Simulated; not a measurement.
# BaLiF3: a tetragonal deformation path

An exercise on one series of results from a longer session: the logs are not shown, and one member is left open.

Program: an electronic-structure code. Level of theory: DFT PBEsol, scalar-relativistic, plane waves, PAW. These are calculated values, not measurements.

### The system as given

Symmetry: Pm-3m, No. 221, cubic system. The conventional cell has a = 3.989 Å, b = 3.989 Å, c = 3.989 Å, α = 90.00°, β = 90.00°, γ = 90.00°. Ba (site symmetry m-3m) has 12 F at 2.82 Å as nearest neighbours. Around Li (site symmetry m-3m) lie 6 F at 1.99 Å. Around F (site symmetry 4/mmm) lie 2 Li at 1.99 Å and 4 Ba at 2.82 Å.

As a file:

```cif
data_structure
_symmetry_space_group_name_H-M 'P 1'
_symmetry_Int_Tables_number 1
_cell_length_a 3.9886
_cell_length_b 3.9886
_cell_length_c 3.9886
_cell_angle_alpha 90.000
_cell_angle_beta 90.000
_cell_angle_gamma 90.000
_cell_volume 63.45
loop_
_atom_site_label
_atom_site_type_symbol
_atom_site_fract_x
_atom_site_fract_y
_atom_site_fract_z
_atom_site_occupancy
Ba1 Ba 0.00000 0.00000 0.00000 1
Li1 Li 0.50000 0.50000 0.50000 1
F1 F 0.00000 0.50000 0.50000 1
F2 F 0.50000 0.50000 0.00000 1
F3 F 0.50000 0.00000 0.50000 1
```

It goes back to an entry of the Materials Project, which need not be the stable form.

The cell is taken as given, not relaxed at this level.

Set-up of the first run:

At fixed volume and fractional coordinates, lengths along (0.000, 0.000, 1.000) are scaled against those across it; ρ is that ratio over its starting value.

Input file input.yaml:

```yaml
crystal:
  lattice:
    - [4.4772569011, 0.0, 0.0]
    - [0.0, 4.4772569011, 0.0]
    - [0.0, 0.0, 3.1654206291]
  atoms:
    - { symbol: Ba, position: [0.0, 0.0, 0.0] }
    - { symbol: Li, position: [0.5, 0.5, 0.5] }
    - { symbol: F, position: [0.0, 0.5, 0.5] }
    - { symbol: F, position: [0.5, 0.5, 0.0] }
    - { symbol: F, position: [0.5, 0.0, 0.5] }
basis:
  ecutwfc: 420
kpoints:
  mp_grid: { grid: [6, 6, 6] }
hamiltonian:
  xc: pbesol
scf:
  occupations: { method: gaussian, width: 0.05 }
output:
  forces: true
  stress: true
  eigenvalues: true
```

Steps of the session up to this table: ρ = 0.707; ρ = 1.414; At ρ = 0.850; At ρ = 1.200; At ρ = 0.780; ρ = 1.300; Point ρ = 0.920.

One table of the session follows, with a row left open; its other results are not shown here.

It belongs to the step «The scan collected». Collected from the runs (energy zero: the undisturbed cell):

| ρ | ΔE (meV/atom) | pressure (GPa) | gap on the mesh (eV) |
| --- | --- | --- | --- |
| 0.707 | 304.2 | 5.3 | 4.34 |
| 0.780 | 143.2 | 1.7 | 4.92 |
| 0.850 | 58.6 | -0.2 | 5.52 |
| 0.920 | 15.2 | -1.3 | 6.07 |
| 1.000 | 0.0 | -1.7 | 6.59 |
| 1.200 | 78.2 | 0.7 | 4.86 |
| 1.300 | ? | ? | ? |
| 1.414 | 311.2 | 7.9 | 2.78 |

Estimate the missing values for ρ = 1.300.

Worked estimate for «ΔE (meV/atom)». A straight line through the neighbours (1.200, 78.2) and (1.414, 311.2) gives 78.2 + (311.2 − 78.2) × (1.300 − 1.200) / (1.414 − 1.200) = 187.1; a parabola fitted to 3 rows on both sides gives 167.9.

The run gave: ΔE (meV/atom): 169.3; pressure (GPa): 3.5; gap on the mesh (eV): 3.90. In «ΔE (meV/atom)» the line misses by +17.8 and the parabola by -1.4.

Time and hardware: 7 of the runs behind this (PBEsol single point; inputs of 5 atoms) needed 3.5 to 4.2 s of wall time each (median 3.7 s), on one thread (processor not recorded). The program was a development build.
